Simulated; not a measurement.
# InP under changes of volume

One of the cells (25.728 Å³/atom); the others are scaled copies at fixed shape and fractional positions:

```xyz
4
Lattice="4.1681 0.0000 0.0000 -2.0841 3.6097 0.0000 0.0000 0.0000 6.8400" Properties=species:S:1:pos:R:3 pbc="T T T"
In    0.0000    2.4065    0.0013
In    2.0841    1.2032    3.4213
P     0.0000    2.4065    2.5637
P     2.0841    1.2032    5.9837
```

Measurements of this composition are mostly on another form, of space group No. 216.

- Program: an electronic-structure code
- Functional: LDA
- Potentials or basis: all-electron LAPW, scalar-relativistic
- Cutoff: 221 eV (chosen from the basis error)
- Basis error allowed: 0.002 eV/atom
- k mesh: 7 × 7 × 4
- Occupations: fermi-dirac, width 0.05 eV
- Spin: no spin polarisation

```csv
volume (Å³/atom),energy over the lowest point (meV/atom),pressure (GPa),gap on the mesh (eV),largest force (eV/Å)
24.184,2.58,1.6,0.77,0.010
24.699,0.00,0.0,0.65,0.005
25.213,2.19,-1.4,0.53,0.000
25.728,?,?,?,?
26.242,18.84,-3.7,0.31,0.009
26.757,32.39,-4.7,0.20,0.013
27.272,48.88,-5.5,0.10,0.015
```

Problem. What does the run at 25.728 Å³/atom give?

Solution. Energy over the lowest point 8.63 meV/atom; pressure -2.6 GPa; gap on the mesh 0.42 eV; largest force 0.005 eV/Å.

Worked out: A Birch-Murnaghan fit of order 3 (a polynomial in V^(-2/3)) to the other rows has its minimum at 24.71 Å³/atom with B0 = V·E''(V) = 71 GPa and B' = 4.8 at fixed shape and positions, which overstates the stiffness. It gives 8.65 meV/atom at 25.728 Å³/atom, against the run's 8.63, and -dE/dV = -2.6 GPa, against -2.6. A straight line through the other rows of the gap, of slope -5.58 eV per unit of ln V (its deformation potential), gives 0.42 eV, against the run's 0.42.

Energies are extrapolated to zero smearing.

Caveats: spin-orbit coupling is left out, which moves the levels of the heavy elements.

Run times: 7 timed runs behind this (LDA single point; inputs of 4 atoms) took 23 to 26 s of wall time each (median 25 s), on 2 threads of Intel Xeon at 2.5 GHz (Skylake/Cascade Lake). Launch command: `dft run input.yaml --threads 2 --pin off --max-ram 8192MiB --backend cpu --events-out ev --progress --plain --runs-dir out`. The hosts were shared, and the program was a development build.
